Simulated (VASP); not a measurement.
# Li3H8N4 (a cell with a defect) in VASP: further runs, part 2 of 2

VASP 6.6.1. The steps go on from the part before.

### 5 Single point, PBEsol

Contents of INCAR:

```
ALGO = Normal
EDIFF = 1E-6
ENCUT = 520
GGA = PS
ISIF = 2
ISMEAR = -1
LASPH = T
LCHARG = F
LREAL = Auto
LWAVE = F
NBANDS = 32
NELECT = 38.0
NELM = 60
PREC = Accurate
SIGMA = 0.05
```

Contents of KPOINTS:

```
k-points
0
Gamma
  2 2 2
```

Contents of POSCAR:

```
Li3H8N4
1.0
    0.0000000000      3.5235190000      5.4706270000
    3.4944190000      0.0000000000      5.4706270000
    3.4944190000      3.5235190000      0.0000000000
Li H N
3 8 4
Direct
    0.2941631126      0.6062638403      0.6168579433
    0.4768101891      0.6972965449      0.8555510100
    0.7413282156      1.0092389498      0.6329796851
    0.8015196398      0.2246333039      0.8898008838
   -0.0168290541      0.9091033766      0.1816358850
    0.1092074385      1.0480639309      0.2158085469
    0.8493442926      0.3128442463      0.5026847443
    0.6688888758     -0.2387553646      0.4070809146
   -0.0605924517      0.6945234435      0.1221502296
    0.2247576326      0.4133410716      0.0497974358
    0.3762556180      0.0437876421      0.3975446652
    0.7026703570      0.3231718363      0.6812869879
    0.1680810210      0.8729696666      0.2331655736
    0.5563201464      0.9714754792      0.4239782428
    1.0497340794      0.6158336883      0.9354971624
```

Started as:

```
$ cat potpaw_PBE.64/Li_sv/POTCAR potpaw_PBE.64/H/POTCAR potpaw_PBE.64/N/POTCAR > POTCAR
$ mpirun -np 1 vasp_std > vasp.out
```

Run time: 78 s. Hardware: 1 thread of Intel Xeon Platinum 8375C at 2.90GHz (Ice Lake), shared host; peak memory 0.29 GiB.

It converged, with:

* Free energy: -69.5907 eV
* Largest force: 11.063 eV/Å
* Band gap on the k mesh: 2.41 eV, indirect (least direct gap 2.78 eV)

Forces in eV/Å, atoms in the order of the input:
```
Li  -1.078 -0.464  0.657
Li   0.440  0.051  0.256
Li  -0.521  0.370 -0.360
H   -1.603 -2.913  0.087
H    0.231  2.384  2.530
H    5.836 -3.135  6.743
H   -0.562  0.402  0.912
H   -0.837  0.685  0.035
H    2.352 -0.580 -0.328
H   -0.622 -1.262  0.270
H    1.373 -3.620 -2.011
N    2.613  2.284 -0.644
N   -6.475  0.908 -8.924
N    0.231  3.348  1.807
N   -1.379  1.542 -1.032
```

Levels at points of the mesh, in eV from the valence-band top:
| k point | band 16 | band 17 | band 18 | band 19 | band 20 | band 21 | band 22 | band 23 |
| --- | --- | --- | --- | --- | --- | --- | --- | --- |
| (0.00, 0.00, 0.00) | -1.48 | -0.83 | -0.41 | -0.37 | 2.41 | 4.73 | 5.30 | 6.20 |
| (0.50, 0.00, 0.00) | -1.60 | -0.95 | -0.45 | 0.00 | 4.01 | 4.66 | 5.59 | 5.99 |
| (0.50, 0.50, 0.50) | -1.55 | -1.44 | -0.35 | -0.04 | 4.12 | 4.93 | 6.11 | 6.28 |
| (0.00, 0.00, 0.50) | -1.57 | -1.08 | -0.74 | -0.09 | 4.10 | 4.92 | 5.70 | 6.36 |
| (0.00, 0.50, 0.00) | -1.55 | -1.03 | -0.44 | -0.10 | 4.01 | 4.93 | 5.70 | 5.96 |
| (0.50, 0.50, 0.00) | -1.47 | -0.90 | -0.67 | -0.24 | 3.47 | 4.28 | 4.96 | 5.54 |
| (0.50, 0.00, 0.50) | -1.80 | -0.76 | -0.34 | -0.15 | 4.95 | 5.22 | 5.46 | 5.91 |
| (0.00, 0.50, 0.50) | -1.74 | -0.72 | -0.60 | -0.16 | 4.77 | 5.21 | 5.44 | 5.84 |

Caveat: the k mesh is coarse (spacing up to 0.70 Å⁻¹), so the values aren't converged; the cell carries a net charge on a neutralising background, which shifts energy and pressure; the cell is charged against a uniform background, so pressure and absolute levels hang on convention; the cutoff is under 1.25 times the usual one of these potentials, so pressure, stress and relaxed cells hold a basis-set (Pulay) error; the PAW data sets were made with another functional, which shifts forces and pressure a little. Expect the measured gap to be larger: semilocal functionals such as PBEsol lack the derivative discontinuity.

### 6 Molecular dynamics, PBEsol

Contents of INCAR:

```
  PREC = Accurate
  ENCUT = 520
  EDIFF = 1E-5
  ISMEAR = -1
  SIGMA = 0.05
  LREAL = Auto
  LASPH = True
  NELM = 80
  ALGO = Fast
  ISIF = 2
  LWAVE = False
  LCHARG = True
  GGA = PS
  NELECT = 38.0
  IBRION = 0
  NSW = 40
  POTIM = 0.5
  TEBEG = 1440.0
  TEEND = 1440.0
  ISYM = 0
  NELMIN = 4
  RANDOM_SEED = 805893 0 0
  MDALGO = 3
  LANGEVIN_GAMMA = 10 10 10
```

Contents of KPOINTS:

```
regular mesh
0
Gamma
  2 2 2
```

Contents of POSCAR:

```
Li3H8N4
1.0
    0.0000000000      3.5235190000      5.4706270000
    3.4944190000      0.0000000000      5.4706270000
    3.4944190000      3.5235190000      0.0000000000
Li H N
3 8 4
Direct
    0.3337811400      0.3635389500      0.6773377000
    0.6324544300      0.6080285700      0.9245596700
    0.8862295400      0.8386668100      0.6825252400
    0.8010792800      0.0661930700      1.0300656000
    0.2399788100      0.6192758200      0.1903055700
    0.0766885000      0.9161803200      0.3055283500
    1.0028073700      0.0344033000      0.7454897900
    0.4678490200      0.0499557500      0.3638143500
    0.1271086300      0.4977234900      0.1446292300
    0.0294591300      0.3134476600      0.2431918200
    0.3454439100      0.0605334900      0.7018157300
    0.7768596800      0.2174147300      0.8388070100
    0.2770817000      0.6881619700      0.2821165900
    0.5372932800      0.9990008700      0.5380904000
    1.0461089900      0.4481392100      1.0575297000
```

Potentials or basis: VASP PAW PBE potentials, release 64 (Li_sv, H, N).

Started as:

```
$ cat potpaw_PBE.64/Li_sv/POTCAR potpaw_PBE.64/H/POTCAR potpaw_PBE.64/N/POTCAR > POTCAR
$ mpirun -np 1 vasp_std > vasp.out
```

Run time: 23 min. Hardware: 1 thread of Intel Xeon Platinum 8375C at 2.90GHz (Ice Lake), shared host; peak memory 0.35 GiB.

The path:
| step | potential energy change (eV) | largest force (eV/Å) | pressure (GPa) | volume (Å³) | temperature (K) |
| --- | --- | --- | --- | --- | --- |
| 1 | 0.0000 | 7.0854 | 3.49 | 134.72 | 1585 |
| 2 | -0.1294 | 5.7550 | 2.35 | 134.72 | 1711 |
| 3 | -0.1776 | 4.3268 | 1.32 | 134.72 | 1762 |
| 4 | -0.1058 | 3.2172 | 0.56 | 134.72 | 1733 |
| 5 | 0.0664 | 3.8610 | 0.14 | 134.72 | 1674 |
| 6 | 0.2553 | 4.9300 | -0.09 | 134.72 | 1594 |
| 7 | 0.3572 | 5.3095 | -0.26 | 134.72 | 1578 |
| 8 | 0.3377 | 4.6209 | -0.49 | 134.72 | 1620 |
| 9 | 0.2310 | 3.9149 | -0.60 | 134.72 | 1661 |
| 10 | 0.0806 | 3.9293 | -0.51 | 134.72 | 1740 |
| 11 | -0.0517 | 3.7822 | -0.11 | 134.72 | 1814 |
| 12 | -0.1321 | 3.4598 | 0.73 | 134.72 | 1835 |
| 13 | -0.1460 | 3.7002 | 1.84 | 134.72 | 1879 |
| 14 | -0.0959 | 4.7236 | 3.16 | 134.72 | 1912 |
| 15 | -0.0151 | 5.3504 | 4.45 | 134.72 | 1859 |
| 16 | 0.0669 | 5.5514 | 5.41 | 134.72 | 1823 |
| 17 | 0.1550 | 5.4267 | 6.18 | 134.72 | 1770 |
| 18 | 0.2247 | 4.8478 | 6.47 | 134.72 | 1684 |
| 19 | 0.2946 | 4.1391 | 6.15 | 134.72 | 1606 |
| 20 | 0.3452 | 4.5576 | 5.40 | 134.72 | 1514 |
| 21 | 0.3568 | 4.4243 | 4.42 | 134.72 | 1426 |
| 22 | 0.3301 | 4.0715 | 3.37 | 134.72 | 1416 |
| 23 | 0.2888 | 3.7006 | 2.37 | 134.72 | 1432 |
| 24 | 0.2856 | 3.5205 | 1.55 | 134.72 | 1438 |
| 25 | 0.3586 | 3.9897 | 1.07 | 134.72 | 1423 |
| 26 | 0.5286 | 4.4147 | 1.04 | 134.72 | 1330 |
| 27 | 0.7464 | 4.9905 | 1.30 | 134.72 | 1211 |
| 28 | 0.9526 | 6.4976 | 1.91 | 134.72 | 1106 |
| 29 | 1.0461 | 6.6433 | 2.54 | 134.72 | 1076 |
| 30 | 0.9905 | 5.3313 | 2.94 | 134.72 | 1150 |
| 31 | 0.8691 | 4.8811 | 3.29 | 134.72 | 1241 |
| 32 | 0.7885 | 4.5358 | 3.87 | 134.72 | 1330 |
| 33 | 0.7938 | 4.3278 | 4.66 | 134.72 | 1371 |
| 34 | 0.8492 | 5.2844 | 5.63 | 134.72 | 1345 |
| 35 | 0.8930 | 5.2981 | 6.32 | 134.72 | 1342 |
| 36 | 0.9105 | 5.1678 | 6.82 | 134.72 | 1321 |
| 37 | 0.9065 | 4.6305 | 7.08 | 134.72 | 1288 |
| 38 | 0.8958 | 3.9074 | 6.82 | 134.72 | 1267 |
| 39 | 0.9209 | 3.7684 | 6.26 | 134.72 | 1220 |
| 40 | 0.9774 | 3.8122 | 5.69 | 134.72 | 1177 |

Caveat: the k mesh is coarse (spacing up to 0.70 Å⁻¹), so the values aren't converged; the cell carries a net charge on a neutralising background, which shifts energy and pressure; the cell is charged against a uniform background, so pressure and absolute levels hang on convention; the cutoff is under 1.25 times the usual one of these potentials, so pressure, stress and relaxed cells hold a basis-set (Pulay) error; the PAW data sets were made with another functional, which shifts forces and pressure a little.
